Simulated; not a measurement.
# YbS (Fm-3m): a series of runs, part 2 of 2

**3. Projected density of states, PBEsol+U, collinear spin, ferromagnetic start**

Input file input.yaml:

```yaml
crystal:
  lattice:
    - [0.0, 2.8385, 2.8385]
    - [2.8385, 0.0, 2.8385]
    - [2.8385, 2.8385, 0.0]
  atoms:
    - { symbol: Yb, position: [0.5, 0.5, 0.5], spin: 1.0 }
    - { symbol: S, position: [0.0, 0.0, 0.0] }
hamiltonian:
  xc: pbesol
  pseudopotentials: { kind: paw }
  hubbard: { sites: [{ species: Yb, l: f, u_eff: 8.0 }] }
magnetization:
  spin_polarized: true
kpoints:
  mp_grid: { grid: [8, 8, 8] }
scf:
  occupations: { method: fermi_dirac, width: 0.05 }
  n_extra_bands: 6
output:
  forces: true
  stress: true
  eigenvalues: true
  dos: { projected: true, de: 0.05, nscf_kmesh: { grid: [12, 12, 12] } }
  write_density: true
  write_potential: true
  elf: true
  volumetric_format: npy
```

Potentials or basis: built-in PAW.

The run is started by

```sh
$ dft run input.yaml --threads 2 --pin off --max-ram 5632MiB --backend cpu --events-out ev --progress --plain --runs-dir out
```

What it wrote:

```text
Warning: RAYON_NUM_THREADS=2 ignored (pool sized by the plan → 2); use --threads N
Yb: projections on atomic orbitals take those of the free atom [Kr 4d10] 4f14 5s2 5p6 5d0 6s2, of charge +0.00 (hamiltonian.pseudopotentials.projection_atoms); the dataset's partial waves leave at most 1.5e-4 of an orbital's norm unspanned inside its sphere
S: projections on atomic orbitals take those of the free atom [Ne] 3s2 3p4, of charge +0.00 (hamiltonian.pseudopotentials.projection_atoms); the dataset's partial waves leave at most 1.6e-7 of an orbital's norm unspanned inside its sphere
scf.n_extra_bands = 6 over 15 filled bands (N_el = 30.0): the run solves 21 bands
Engine: dft, aarch64-unknown-linux-gnu
Pseudopotentials: kind: paw
Pseudopotential: Yb, paw, valence charge 24, recommended cutoff 420 eV (normal), Yb.paw
Pseudopotential: S, paw, valence charge 6, recommended cutoff 420 eV (normal), S.paw
Functional definition: PBEsol
  exchange = pbesol_x
  correlation = pbesol_c
Crystal: 2 atoms, lattice volume = 45.740 Å³
Basis set: ecut = 420 eV, 893 PW (Γ), exchange–correlation on 54×54×54 points (8 copies of the dense FFT grid, shifted against one another)
Bands: 22, of which v1, the nominal top of the filled ones, is band 15 counted from 1 (14 counted from 0)
Symmetry: 48 space group operations
Space group: Fm-3m (ITA 225), of the structure as read, at distance tolerance 3.6e-5 Å
Magnetic group: BNS 225.116 (UNI 1618), of the structure as read, at distance tolerance 3.6e-5 Å
k-points: 29 of 512
Non-local potential: Yb, projectors of the file, l = 0: 3, l = 1: 2, l = 2: 2, l = 3: 3
Non-local potential: S, projectors of the file, l = 0: 2, l = 1: 2, l = 2: 2
PAW form: soft (Blöchl's): semilocal exchange-correlation on the pseudo side does not see the compensation charge
PAW frozen core: Yb, regenerated for the run's functional, and the local potential with it (the file was generated under x = pbe(κ = 0.804, μ = 0.2195149727645171), c = pbe(β = 0.06672455060314922))
PAW frozen core: S, regenerated for the run's functional, and the local potential with it (the file was generated under x = pbe(κ = 0.804, μ = 0.2195149727645171), c = pbe(β = 0.06672455060314922))
PAW one-centre angular grid: Yb, 590 points (default); XC on 64 Gauss nodes
PAW one-centre angular grid: S, 110 points (default); XC on 64 Gauss nodes
Initial density: superposition of atomic densities (chi_scale 0.1, normalization cell)
Initial wavefunctions: pseudopotential atomic-orbital guess
Functional: x = pbesol(κ = 0.804, μ = 0.12345679012345678), c = pbesol(β = 0.046)
SCF iter   1: F=—  HF=-14563.376741 eV  |F-HF|=—  |Δ(HF+E_count)|=         —  Δρ=4.83e-2 (↑4.83e-2 ↓2.90e-2)  dr2=2.99e0  dr2_m=4.71e-2  M=0.831 μB ∫|m|=0.839 μB  β_m=0.30  ethr=3.10e-3  ⟨swp⟩=5.5  Hψ=6342  notcnv=0  defer=1
preconditioner: auto → Kerker (q_TF=auto, 2.543 Å⁻¹)  [metal: Δε(μ)=0.076 eV  Ē_g=13.881 eV  σ=0.050 eV  W_gap=0.34  n_scr=14 (ndim 8)  ℏωp=29.1 eV  f_vac=0.000  D(μ)=0.77/eV (n_scr^D=0)]
[... 39 lines left out ...]
SCF 1 converged in 7 iterations: F = -14565.370056 eV  dr2 = 4.59e-11
NSCF: frozen V_eff on 72 k-points
SCF converged after 31 iterations (24 of them in the search for the orbital order of the open f shells)
Magnetization: 0.0000 μB (15.0000 up, 15.0000 down)
Absolute magnetization: 0.0000 μB (∫|ρ↑−ρ↓|, with the PAW one-centre terms)
Spin contamination: 0.0000 ħ² per cell (⟨S²⟩ above its minimum at these occupations)
Per-site moments (μB) at R_I (Å): [(1.8134896911948706e-7, 1.1708812499999999), (-2.408725083798377e-6, 1.1708812499999999)]
Free energy (F): -14565.370056 eV
Harris-Foulkes:  -14565.370056 eV  (|F-HF|=1.46e-11)
Internal energy: -14565.370056 eV  (E = F + TS)
E sigma→0 (E₀):  -14565.370056 eV
Entropy (-TS):   -0.000000 eV (-0.000 meV/atom)
Fermi energy:    10.744913 eV
--- Per-component energies (eV) ---
  E_band       = 22.888104
  E_kinetic    = 461.255239
  E_local      = -6375.933615  (includes V_loc(G=0)·N_el)
  E_nonlocal   = 597.035000
  E_hartree    = 2795.186455
  E_xc         = -258.218073
  E_vxc        = -290.246802  (∫ρ·V_xc dr)
  E_hubbard    = 0.158806  (on-site DFT+U / exact-exchange correction)
  E_vhub       = -55.523096  (the Hubbard potential's part of the band-sum identity)
  E_paw        = -7829.403596  (= ΣΔE_a)
  E_vpaw       = 95.928566  (= ΣTr[D̂ρ^β])
  E_aug_tail   = 0.000004  (compensation charges beyond the density's cutoff)
  E_ewald      = -3956.641420
  E_core_change = 1.191143  (= ΣΔE_core)
  E_smearing   = -0.000000  (= −TS)
  E_closure    = -0.000000  (closes the sum)
  Σ components = -14565.370056   (vs F -14565.370056, Δ=0.00e0)
--- Forces (eV/Å), atoms counted from 1 ---
  atom   1  Yb     0.00000000    -0.00000000     0.00000000
  atom   2  S     -0.00000000     0.00000000     0.00000000
  max |Σ_I F_I| component: 1.53e-28 eV/Å
--- Stress (GPa, compression-positive) ---
       -1.801773      -0.000000       0.000000
       -0.000000      -1.801773       0.000000
       -0.000000      -0.000000      -1.801773
  P = ⅓ Tr σ = -1.8018 GPa (-18.018 kbar)
--- Band table (eV; the first three rows and the last of 58) ---
  k-point 0 ↑: bands = ["-38.7199", "-11.2376", "-11.2376", "-11.2376", "-2.2012", "8.2056", "8.2056", "8.2056", "8.8116", "8.9659", "8.9659", "8.9659", "10.1133", "10.1133", "10.1133", "12.8709", "13.6461", "13.6461", "13.6461", "14.6610", "14.6610"]
  k-point 1 ↑: bands = ["-38.7190", "-11.2769", "-11.2407", "-11.2407", "-2.0614", "7.8969", "8.1827", "8.1827", "8.8224", "8.9485", "8.9485", "8.9665", "9.6019", "9.8314", "9.8314", "13.3932", "13.9642", "13.9642", "14.0664", "15.2187", "15.2187"]
  k-point 2 ↑: bands = ["-38.7167", "-11.3694", "-11.2482", "-11.2482", "-1.7081", "7.0162", "8.1071", "8.1071", "8.8420", "8.9086", "8.9086", "8.9679", "9.1502", "9.3444", "9.3444", "13.6862", "14.7948", "14.7948", "15.6115", "16.5901", "16.5901"]
  k-point 28 ↓: bands = ["-38.7118", "-11.3723", "-11.3723", "-11.3290", "-1.3378", "7.3249", "7.5714", "7.5714", "8.9055", "8.9055", "8.9382", "8.9382", "8.9414", "8.9551", "9.1029", "14.4551", "14.4551", "15.4220", "17.3332", "18.2431", "20.0787"]
Occupation matrices written to <dir>
```

rho_z.tsv:

```text
# z_ang	rho[e/angstrom^3]	rho_spin[e/angstrom^3]
# format = dft-planar-average/11
# lattice	0.000000000	2.838500000	2.838500000
# lattice	2.838500000	0.000000000	2.838500000
# lattice	2.838500000	2.838500000	0.000000000
# sites	2
# site	70	2.838500000	2.838500000	2.838500000
# site	16	0.000000000	0.000000000	0.000000000
0.000000	3.041447e-1	-2.566459e-7
0.148676	3.051177e-1	-2.608157e-7
0.297351	3.056878e-1	-2.646371e-7
0.446027	3.012359e-1	-2.489878e-7
0.594703	2.900363e-1	-1.998484e-7
0.743379	2.770184e-1	-1.198108e-7
[... 19 lines left out ...]
3.716894	3.056878e-1	-2.646371e-7
3.865569	3.051177e-1	-2.608157e-7
```

It took 36 s on 2 threads of Arm Neoverse V2, shared host; peak memory 0.38 GiB.

What came out:

```
Free energy            : -14565.3701 eV
Pressure               : -1.8 GPa
Band gap on the k mesh : 1.26 eV, indirect (least direct gap 1.82 eV)
Net moment             : 0.00 μB per cell
Absolute moment        : 0.00 μB per cell
```

States per cell in windows of 1 eV (zero at the valence-band top; states under -8 eV left out):
```tsv
from (eV)	up	down	Yb 4f up	Yb 4f down	Yb 5d down	Yb 5d up	S 3p up	S 3p down
-8.0	0.00	0.00	0.00	0.00	0.00	0.00	0.00	0.00
-7.0	0.00	0.00	0.00	0.00	0.00	0.00	0.00	0.00
-6.0	0.00	0.00	0.00	0.00	0.00	0.00	0.00	0.00
-5.0	0.05	0.05	0.00	0.00	0.01	0.01	0.03	0.03
-4.0	0.77	0.77	0.03	0.03	0.15	0.15	0.49	0.49
-3.0	1.96	1.96	0.33	0.33	0.28	0.28	1.31	1.31
-2.0	5.97	5.97	5.75	5.75	0.05	0.05	0.16	0.16
-1.0	1.25	1.25	0.88	0.88	0.06	0.06	0.30	0.30
0.0	0.00	0.00	0.00	0.00	0.00	0.00	0.00	0.00
1.0	0.05	0.05	0.00	0.00	0.05	0.05	0.00	0.00
2.0	0.22	0.22	0.00	0.00	0.18	0.18	0.02	0.02
3.0	0.51	0.51	0.00	0.00	0.36	0.36	0.04	0.04
4.0	0.68	0.68	0.00	0.00	0.43	0.43	0.05	0.05
5.0	1.21	1.21	0.00	0.00	0.69	0.69	0.10	0.10
6.0	1.23	1.23	0.00	0.00	0.80	0.80	0.13	0.13
7.0	1.41	1.41	0.00	0.00	0.89	0.89	0.09	0.09
```

Eigenvalues of the final occupation matrices:
```tsv
site	spin	trace	eigenvalues
site 1	1	6.98	1.00 1.00 1.00 1.00 1.00 1.00 1.00
site 1	2	6.98	1.00 1.00 1.00 1.00 1.00 1.00 1.00
```

Caveat: the magnetic or orbital state may not be the lowest; spin-orbit coupling is left out, which moves the levels of the heavy elements; the PAW data sets come from PBE, with cores solved anew for the run's functional, which leaves a small shift of forces and pressure.
